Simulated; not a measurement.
The system is ZnO.

```
Zn O
1.0
     3.28797    0.00000    0.00000
    -1.64398    2.84746    0.00000
     0.00000    0.00000    7.13044
Zn O
2 2
Direct
  0.00000 0.00000 0.25000
  0.00000 0.00000 0.75000
  0.66667 0.33333 0.75000
  0.33333 0.66667 0.25000
```

Measurements of this composition are mostly on another form, of space group No. 186.

| Property | Result |
| --- | --- |
| Program | unnamed code |
| Task | single point |
| Functional | PBE |
| Potentials or basis | built-in PAW |
| Cutoff | 420 eV (not typed: the program's choice for these potentials) |
| k mesh | 9 × 9 × 4 |
| Occupations | fermi-dirac, width 0.05 eV |
| Spin | no spin polarisation |

On this cell: pressure -0.7 GPa; largest force under 0.003 eV/Å; band gap on the k mesh 0.82 eV, direct.

The same run follows on a disturbed copy (atoms moved at random, drawn with an rms of 0.05 Å):

```xyz
4
Lattice="3.2880 0.0000 0.0000 -1.6440 2.8475 0.0000 0.0000 0.0000 7.1304" Properties=species:S:1:pos:R:3 pbc="T T T"
Zn   -0.0455   -0.0452    1.7773
Zn    0.0093    0.0126    5.3393
O     1.6294    0.9299    5.3552
O     0.0521    1.9006    1.8233
```

Problem. What does the disturbed cell give?

Solution. The energy moves by +23.3 meV/atom; pressure 0.0 GPa; largest force 1.670 eV/Å; band gap on the k mesh 0.70 eV, direct.

Forces on the atoms (eV/Å):
```
Zn   1.459  0.796  0.067
Zn  -0.323 -0.350  0.006
O    0.329  0.355  0.001
O   -1.464 -0.800 -0.073
```

Stress tensor (GPa, compression positive):
```
 2.45  3.96 -0.15
 3.96 -2.70 -0.07
-0.15 -0.07  0.26
```

Caveats: odd divisions of the mesh miss points on the zone boundary, where band edges often lie, so the gap on the mesh can be too wide.

A k mesh can miss the band edges.

Timing: of two timed runs behind this (PBE single point; inputs of 4 atoms), the shorter took 1.5 s of wall time and the longer 12 s, on 2 threads of Arm Neoverse V1. Launch command: `dft run input.yaml --threads 2 --pin off --max-ram 5120MiB --backend cpu --events-out ev --progress --plain --runs-dir out`. The hosts were shared, and the program was a development build.
